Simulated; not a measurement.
# ScHO$_{2}$: consecutive steps of a trajectory

The calculation used DFT PBEsol, scalar-relativistic, plane waves, PAW. Cutoff 420 eV, shifted (0.5, 0.5, 0.5 steps) 2×2×2 k-points, Fermi–Dirac smearing of 0.02 eV. The mesh is coarse. No spin polarisation.

16 atoms, starting at 1.00 times the perfect crystal's volume (space group Cmc2_1, the cell as given, not relaxed at this level); constant energy, velocities drawn at 200 K, fixed cell; 30 steps of 2 fs. The run is short and not equilibrated. The time step is too long for these atoms, so the motion is inaccurate.

Positions in Å, velocities in 0.01 Å/fs, forces in eV/Å; dE is the potential energy from the first frame shown.

```xyz
16
Lattice="3.2571 0.0000 -4.0363 3.2571 0.0000 4.0363 -1.6286 -6.4536 0.0000" Properties=species:S:1:pos:R:3:v100:R:3:forces:R:3 pbc="T T T" time_fs=40.00 dE_eV=0.0000 T_K=110
Sc    3.3023   -4.1625   -0.9676    0.1255    0.1182   -0.0069   -0.5062   -0.4437   -0.3534
Sc   -0.0293   -4.1673   -0.9605   -0.0761    0.1834    0.2067    0.4348   -0.4909   -0.3827
Sc    1.6266   -2.3233    0.9797   -0.1081    0.0603    0.2975   -0.1324    0.4716    0.3392
Sc    4.8662   -2.2200    1.0400    0.0945    0.0287   -0.0245    0.2540   -0.4684   -0.0542
H     1.6138   -6.2886    2.1613   -0.2255    0.4139    0.9000    0.0638    0.5402    0.4078
H     1.6732   -6.1874   -1.8347   -0.1242    0.0472   -0.1305   -0.0495   -0.7419   -0.7723
H     3.2766   -0.2782   -3.9282    0.1904   -1.1386    0.5131    0.0872    0.0945    0.2013
H     3.3025   -0.1693    0.1914    0.8785   -0.9463    1.8260   -0.2796    0.1391   -0.4151
O     4.8716   -2.8203   -1.0031    0.3945    0.0208   -0.1003    0.0572    0.3178    0.2954
O     1.6496   -2.8181   -0.9784   -0.0245   -0.1384   -0.3908   -0.0999    0.1838   -0.5360
O    -0.0138   -3.6713    1.0176    0.2053    0.0018   -0.2782   -0.0421    0.1041    0.1786
O     3.2579   -3.6425    1.0508   -0.5328   -0.0775   -0.3579    0.2119   -0.0168   -0.3019
O     1.6619   -5.5855    2.9181   -0.2470   -0.2113   -0.2849   -0.2805   -0.2986   -0.2372
O     1.6233   -5.5639   -1.0881    0.0983   -0.4126   -0.2643    0.2019    1.0052    1.0390
O     3.2902   -0.9229   -3.1470   -0.0351    0.1467    0.0168   -0.3298   -0.0497   -0.0246
O     3.2118   -0.8841    0.8907   -0.0046   -0.3247    0.1352    0.4092   -0.3462    0.6159
16
Lattice="3.2571 0.0000 -4.0363 3.2571 0.0000 4.0363 -1.6286 -6.4536 0.0000" Properties=species:S:1:pos:R:3:v100:R:3:forces:R:3 pbc="T T T" time_fs=42.00 dE_eV=0.0220 T_K=100
Sc    3.3046   -4.1604   -0.9679    0.1006    0.0968   -0.0221   -0.6542   -0.5543   -0.3515
Sc   -0.0306   -4.1639   -0.9565   -0.0544    0.1591    0.1874    0.5748   -0.6426   -0.5194
Sc    1.6244   -2.3219    0.9858   -0.1112    0.0792    0.3088   -0.0081    0.4088    0.1872
Sc    4.8682   -2.2196    1.0394    0.1029    0.0076   -0.0260    0.1375   -0.5128   -0.0150
H     1.6105   -6.2700    2.1872   -0.1483    0.7349    0.9279    0.0168   -0.2049   -0.3786
H     1.6697   -6.2006   -1.8521   -0.2368   -0.9994   -1.1495   -0.0681   -0.3515   -0.2922
H     3.2821   -0.2992   -3.9141    0.3296   -0.4271    0.2673    0.0582    0.6488   -0.4582
H     3.3148   -0.1855    0.2199    0.3903   -0.1404    0.4994   -0.2304    0.7029   -0.9708
O     4.8796   -2.8195   -1.0048    0.3967    0.0598   -0.0635   -0.0218    0.3296    0.3151
O     1.6490   -2.8207   -0.9869   -0.0375   -0.1131   -0.4499   -0.1143    0.2352   -0.4433
O    -0.0098   -3.6712    1.0123    0.1992    0.0169   -0.2520   -0.0595    0.1468    0.2560
O     3.2475   -3.6441    1.0432   -0.5018   -0.0781   -0.3909    0.3023    0.0057   -0.2451
O     1.6566   -5.5901    2.9121   -0.2752   -0.1929   -0.2619   -0.1860    0.6033    0.6173
O     1.6255   -5.5709   -1.0921    0.1236   -0.3048   -0.1667    0.2187    0.7824    0.5805
O     3.2891   -0.9200   -3.1467   -0.0738    0.1071    0.0539   -0.3120   -0.6080    0.6394
O     3.2123   -0.8910    0.8942    0.0409   -0.4053    0.2373    0.3461   -0.9898    1.0785
16
Lattice="3.2571 0.0000 -4.0363 3.2571 0.0000 4.0363 -1.6286 -6.4536 0.0000" Properties=species:S:1:pos:R:3:v100:R:3:forces:R:3 pbc="T T T" time_fs=44.00 dE_eV=0.0274 T_K=98
Sc    3.3064   -4.1587   -0.9685    0.0702    0.0722   -0.0371   -0.7611   -0.5915   -0.3467
Sc   -0.0315   -4.1610   -0.9530   -0.0276    0.1301    0.1623    0.6751   -0.7073   -0.6503
Sc    1.6222   -2.3202    0.9920   -0.1085    0.0960    0.3138    0.1305    0.3739    0.0438
Sc    4.8703   -2.2197    1.0389    0.1059   -0.0141   -0.0264    0.0018   -0.5006   -0.0039
H     1.6078   -6.2592    2.1985   -0.1475   -0.1975   -0.3662   -0.0160   -0.7692   -0.9734
H     1.6637   -6.2274   -1.8807   -0.3857   -1.0038   -0.9004   -0.0874    0.3469    0.5524
H     3.2898   -0.2953   -3.9175    0.4133    0.6969   -0.4810    0.0292    0.5254   -0.3236
H     3.3182   -0.1749    0.2113   -0.1410    0.6099   -0.8240   -0.3247    0.0810   -0.4118
O     4.8875   -2.8179   -1.0057    0.3893    0.0985   -0.0252   -0.1002    0.3114    0.3187
O     1.6481   -2.8227   -0.9964   -0.0520   -0.0833   -0.4969   -0.1260    0.2592   -0.3359
O    -0.0059   -3.6707    1.0076    0.1912    0.0347   -0.2172   -0.0725    0.1491    0.3208
O     3.2378   -3.6456    1.0351   -0.4609   -0.0788   -0.4165    0.3759   -0.0172   -0.1795
O     1.6509   -5.5932    2.9076   -0.2925   -0.0847   -0.1479   -0.1016    1.1913    1.2733
O     1.6282   -5.5760   -1.0947    0.1511   -0.2527   -0.1438    0.2362    0.0807   -0.2019
O     3.2872   -0.9186   -3.1448   -0.1101    0.0463    0.1233   -0.2898   -0.4000    0.5111
O     3.2135   -0.9003    0.9002    0.0878   -0.4850    0.3269    0.4304   -0.3331    0.4067
16
Lattice="3.2571 0.0000 -4.0363 3.2571 0.0000 4.0363 -1.6286 -6.4536 0.0000" Properties=species:S:1:pos:R:3:v100:R:3:forces:R:3 pbc="T T T" time_fs=46.00 dE_eV=0.0134 T_K=103
Sc    3.3075   -4.1575   -0.9694    0.0373    0.0467   -0.0519   -0.7762   -0.5948   -0.3450
Sc   -0.0318   -4.1587   -0.9500    0.0016    0.0995    0.1319    0.6868   -0.7212   -0.7634
Sc    1.6200   -2.3181    0.9983   -0.1023    0.1113    0.3129    0.1618    0.3425   -0.0820
Sc    4.8724   -2.2202    1.0384    0.1055   -0.0349   -0.0269   -0.0206   -0.4682   -0.0190
H     1.6046   -6.2779    2.1725   -0.1324   -0.9795   -1.4828    0.0318   -0.0478   -0.1932
H     1.6543   -6.2408   -1.8881   -0.5188   -0.2241    0.2755   -0.0517    0.4677    0.6761
H     3.2986   -0.2713   -3.9333    0.4166    1.1516   -0.4603   -0.0258   -0.0503    0.3452
H     3.3091   -0.1611    0.1870   -0.8093    0.1001   -1.0073   -0.3735   -0.6136    0.2203
O     4.8951   -2.8155   -1.0058    0.3726    0.1345    0.0125   -0.1773    0.2848    0.3063
O     1.6469   -2.8240   -1.0068   -0.0674   -0.0517   -0.5301   -0.1307    0.2646   -0.2152
O    -0.0021   -3.6698    1.0036    0.1820    0.0512   -0.1754   -0.0802    0.1234    0.3722
O     3.2291   -3.6472    1.0266   -0.4121   -0.0829   -0.4339    0.4327   -0.0508   -0.1094
O     1.6449   -5.5935    2.9062   -0.3042    0.0102   -0.0391   -0.0927    0.3817    0.5303
O     1.6315   -5.5810   -1.0978    0.1765   -0.2552   -0.1695    0.1854   -0.1219   -0.2244
O     3.2847   -0.9182   -3.1417   -0.1423    0.0358    0.1422   -0.2446    0.2257   -0.1979
O     3.2158   -0.9104    0.9073    0.1424   -0.4703    0.3333    0.4747    0.5781   -0.3009
16
Lattice="3.2571 0.0000 -4.0363 3.2571 0.0000 4.0363 -1.6286 -6.4536 0.0000" Properties=species:S:1:pos:R:3:v100:R:3:forces:R:3 pbc="T T T" time_fs=48.00 dE_eV=0.0289 T_K=97
Sc    3.3079   -4.1568   -0.9706    0.0047    0.0208   -0.0667   -0.7411   -0.6118   -0.3425
Sc   -0.0314   -4.1570   -0.9477    0.0303    0.0683    0.0972    0.6487   -0.7329   -0.8554
Sc    1.6181   -2.3157    1.0045   -0.0963    0.1250    0.3073    0.1164    0.2944   -0.1817
Sc    4.8746   -2.2211    1.0378    0.1059   -0.0545   -0.0283    0.0405   -0.4447   -0.0452
H     1.6025   -6.2984    2.1391   -0.0377   -0.4328   -1.1134    0.0671    0.6190    0.5792
H     1.6429   -6.2363   -1.8697   -0.5658    0.2551    1.0249    0.0026    0.0329    0.1069
H     3.3064   -0.2492   -3.9359    0.3045    0.7648    0.4721   -0.0914   -0.3538    0.6289
H     3.2858   -0.1709    0.1710   -1.4241   -1.1974   -0.4014   -0.2689   -0.7419    0.4126
O     4.9024   -2.8125   -1.0052    0.3469    0.1672    0.0477   -0.2476    0.2588    0.2781
O     1.6454   -2.8247   -1.0176   -0.0832   -0.0197   -0.5481   -0.1313    0.2656   -0.0839
O     0.0014   -3.6686    1.0005    0.1723    0.0647   -0.1285   -0.0814    0.1006    0.4063
O     3.2213   -3.6490    1.0178   -0.3576   -0.0898   -0.4426    0.4710   -0.0635   -0.0350
O     1.6387   -5.5928    2.9060   -0.3137    0.0122   -0.0208   -0.0648   -0.3480   -0.2266
O     1.6353   -5.5863   -1.1015    0.1930   -0.2447   -0.1579    0.0875    0.2968    0.4179
O     3.2815   -0.9172   -3.1391   -0.1682    0.0774    0.0964   -0.1848    0.4647   -0.5608
O     3.2192   -0.9191    0.9136    0.1938   -0.3773    0.2851    0.3775    0.9638   -0.4988
16
Lattice="3.2571 0.0000 -4.0363 3.2571 0.0000 4.0363 -1.6286 -6.4536 0.0000" Properties=species:S:1:pos:R:3:v100:R:3:forces:R:3 pbc="T T T" time_fs=50.00 dE_eV=0.0213 T_K=101
Sc    3.3076   -4.1566   -0.9720   -0.0271   -0.0065   -0.0812   -0.7380   -0.6604   -0.3348
Sc   -0.0305   -4.1559   -0.9462    0.0580    0.0361    0.0589    0.6403   -0.7665   -0.9304
Sc    1.6162   -2.3131    1.0106   -0.0915    0.1360    0.2979    0.1072    0.2171   -0.2550
Sc    4.8767   -2.2224    1.0373    0.1081   -0.0735   -0.0308    0.0636   -0.4413   -0.0716
H     1.6031   -6.2952    2.1280    0.0861    0.8175    0.1423    0.0623    0.6872    0.7327
H     1.6317   -6.2306   -1.8472   -0.5299   -0.2166    0.5490    0.0349   -0.5256   -0.6041
H     3.3108   -0.2407   -3.9145    0.0953    0.1949    1.4400   -0.1273   -0.2416    0.3823
H     3.2522   -0.2090    0.1709   -1.7612   -2.2548    0.1893   -0.0833   -0.3628    0.2046
O     4.9090   -2.8088   -1.0039    0.3136    0.1969    0.0787   -0.3047    0.2333    0.2357
O     1.6436   -2.8248   -1.0287   -0.0992    0.0129   -0.5500   -0.1327    0.2755    0.0534
O     0.0047   -3.6672    0.9985    0.1627    0.0769   -0.0787   -0.0778    0.1024    0.4190
O     3.2147   -3.6508    1.0089   -0.2996   -0.0967   -0.4419    0.4902   -0.0498    0.0458
O     1.6324   -5.5930    2.9053   -0.3175   -0.0298   -0.0560    0.0018   -0.3491   -0.3571
O     1.6393   -5.5908   -1.1042    0.1978   -0.1697   -0.0656   -0.0065    0.9456    1.1118
O     3.2779   -0.9151   -3.1379   -0.1875    0.1195    0.0407   -0.1352    0.2344   -0.3635
O     3.2235   -0.9255    0.9187    0.2289   -0.2768    0.2388    0.2053    0.7017   -0.2687
16
Lattice="3.2571 0.0000 -4.0363 3.2571 0.0000 4.0363 -1.6286 -6.4536 0.0000" Properties=species:S:1:pos:R:3:v100:R:3:forces:R:3 pbc="T T T" time_fs=52.00 dE_eV=0.0010 T_K=107
Sc    3.3068   -4.1570   -0.9738   -0.0601   -0.0361   -0.0953   -0.8022   -0.7185   -0.3205
Sc   -0.0291   -4.1555   -0.9454    0.0866    0.0023    0.0177    0.6960   -0.8068   -0.9896
Sc    1.6144   -2.3103    1.0164   -0.0850    0.1432    0.2858    0.1967    0.1181   -0.3066
Sc    4.8789   -2.2241    1.0366    0.1090   -0.0927   -0.0344   -0.0230   -0.4498   -0.0971
H     1.6060   -6.2657    2.1448    0.1757    1.5953    1.0013    0.0313    0.1253    0.1647
H     1.6217   -6.2450   -1.8477   -0.4315   -0.9560   -0.3407    0.0679   -0.2470   -0.3253
H     3.3103   -0.2414   -3.8783   -0.1384    0.2053    1.5350   -0.1169    0.2525   -0.2830
H     3.2153   -0.2611    0.1786   -1.7736   -2.2420    0.0144    0.0704    0.3762   -0.3874
O     4.9149   -2.8046   -1.0020    0.2744    0.2232    0.1039   -0.3452    0.2031    0.1818
O     1.6415   -2.8242   -1.0396   -0.1154    0.0473   -0.5351   -0.1358    0.2946    0.1928
O     0.0079   -3.6655    0.9974    0.1537    0.0905   -0.0288   -0.0715    0.1229    0.4079
O     3.2093   -3.6528    1.0001   -0.2405   -0.1013   -0.4312    0.4909   -0.0274    0.1327
O     1.6260   -5.5940    2.9038   -0.3122   -0.0296   -0.0623    0.0866    0.3523    0.2526
O     1.6432   -5.5930   -1.1041    0.1916   -0.0652    0.0469   -0.0965    0.7885    0.7533
O     3.2740   -0.9124   -3.1375   -0.2024    0.1149    0.0373   -0.1110   -0.3116    0.3076
O     3.2283   -0.9302    0.9231    0.2450   -0.2389    0.2416    0.0623   -0.0724    0.3162
```

Problem. What is the next frame?

Solution.
```xyz
16
Lattice="3.2571 0.0000 -4.0363 3.2571 0.0000 4.0363 -1.6286 -6.4536 0.0000" Properties=species:S:1:pos:R:3:v100:R:3:forces:R:3 pbc="T T T" time_fs=54.00 dE_eV=0.0528 T_K=87
Sc    3.3052   -4.1581   -0.9758   -0.0959   -0.0669   -0.1086   -0.8667   -0.7178   -0.2993
Sc   -0.0271   -4.1558   -0.9454    0.1177   -0.0319   -0.0255    0.7499   -0.7866   -1.0225
Sc    1.6128   -2.3074    1.0220   -0.0739    0.1468    0.2718    0.3161    0.0519   -0.3474
Sc    4.8810   -2.2261    1.0359    0.1053   -0.1115   -0.0393   -0.1478   -0.4263   -0.1324
H     1.6101   -6.2314    2.1680    0.2100    0.9092    0.2903    0.0045   -0.8421   -0.9075
H     1.6144   -6.2688   -1.8608   -0.2496   -0.8228   -0.3139    0.1221    0.3862    0.3532
H     3.3052   -0.2325   -3.8531   -0.3514    0.9320    0.6418   -0.1056    0.5067   -0.6501
H     3.1812   -0.2987    0.1715   -1.5424   -1.2371   -0.9035    0.1710    0.6736   -0.5716
O     4.9200   -2.7999   -0.9997    0.2313    0.2445    0.1219   -0.3705    0.1493    0.1180
O     1.6390   -2.8229   -1.0501   -0.1318    0.0826   -0.5034   -0.1368    0.2904    0.3334
O     0.0109   -3.6636    0.9973    0.1455    0.1050    0.0184   -0.0635    0.1172    0.3746
O     3.2051   -3.6549    0.9916   -0.1821   -0.1049   -0.4099    0.4773   -0.0316    0.2195
O     1.6199   -5.5942    2.9028   -0.2972    0.0746    0.0350    0.1614    1.3765    1.3612
O     1.6469   -5.5934   -1.1023    0.1736   -0.0065    0.0927   -0.2027    0.1850    0.0069
O     3.2698   -0.9105   -3.1364   -0.2138    0.0634    0.0975   -0.0793   -0.5425    0.6906
O     3.2333   -0.9350    0.9283    0.2470   -0.2667    0.2893   -0.0293   -0.3896    0.4734
```

Cost: 1 run of about 2 core-minutes (earlier runs that led there not counted), on Intel Xeon Platinum 8259CL (Skylake/Cascade Lake) (shared hosts).